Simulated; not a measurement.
# TiSi: the effect of functional

The system is TiSi.

```
CELL_PARAMETERS angstrom
1.85180 -2.15916 0.00000
1.85180 2.15916 0.00000
0.00000 0.00000 3.87854
ATOMIC_POSITIONS crystal
Ti 0.50000 0.50000 0.00000
Si 0.00000 0.00000 0.50000
```

The cell comes from a database or a generator and needn't be the stable form of this composition.

The cell isn't the ideal one: volume scaled by 1.06.

Alike in all runs:

```yaml
Program: an electronic-structure code
Task: single point
Potentials_or_basis: all-electron LAPW, scalar-relativistic
Cutoff: 230 eV (chosen from the basis error)
Basis_error_allowed: 0.001 eV/atom
k_mesh: 10 × 10 × 7
Occupations: fermi-dirac, width 0.05 eV
Spin: no spin polarisation
```

**Question.** One run gave: pressure -8.9 GPa. Which functional did it use?
A. LDA
B. r2SCAN
C. PBEsol

**Answer.** B.

```csv
functional,pressure (GPa)
LDA,-14.1
PBEsol,-11.0
r2SCAN,-8.9
```

Runs at the PBE level aren't shown here.

Timing: 3 timed runs behind this (inputs of 2 atoms) took 11 to 16 s of wall time each, on one thread of Intel Xeon Platinum 8488C (Sapphire Rapids). The hosts were shared, so the times are rough. The program was a development build.
